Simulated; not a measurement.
TiRh:

```
Rh Ti
1.0
     3.11520    0.00000    0.00000
     0.00000    3.11520    0.00000
     0.00000    0.00000    3.11520
Rh Ti
1 1
Direct
  0.00000 0.00000 0.00000
  0.50000 0.50000 0.50000
```

The cell comes from a database or a generator and needn't be the stable form of this composition.

| Property | Result |
| --- | --- |
| Program | unnamed code |
| Task | relaxation of cell and atoms |
| Functional | PBE0 |
| Potentials or basis | built-in PAW |
| Cutoff | 420 eV (not typed: the program's choice for these potentials) |
| k mesh | 5 × 5 × 5 |
| Occupations | fermi-dirac, width 0.05 eV |
| Spin | no spin polarisation |

At the start: volume 15.12 Å³/atom.

**Question.** How do energy, volume and symmetry change on relaxing?

**Answer.** It ends after 4 steps and the volume is 14.52 Å³/atom (-3.9 %); space group Pm-3m (No. 221, to 0.05 Å).

The path:
```csv
step,energy change (eV),largest force (eV/Å),volume (Å³)
1,0.0000,0.0000,30.23
2,-0.0310,0.0000,29.12
3,-0.0312,0.0000,29.04
4,-0.0305,0.0000,29.04
```

Final structure:
```
Rh Ti
1.0
     3.07374    0.00000    0.00000
     0.00000    3.07374    0.00000
     0.00000    0.00000    3.07374
Rh Ti
1 1
Direct
  0.00000 0.00000 0.00000
  0.50000 0.50000 0.50000
```

Caveat: the k mesh is coarse (spacing up to 0.40 Å⁻¹), so the values aren't converged, least of all with exact exchange; the plane-wave basis is chosen anew once the cell has moved, so the energies of steps on either side of that aren't comparable; the PAW data sets come from PBE, with cores solved anew for the run's functional, which leaves a small shift of forces and pressure.

The PBE0 cell relaxation behind this (2 atoms in its input) needed 43 s of wall time on one NVIDIA H100 GPU, with 2 threads of AMD EPYC 7R13 (Zen 3). The host was shared, and the program was a development build.
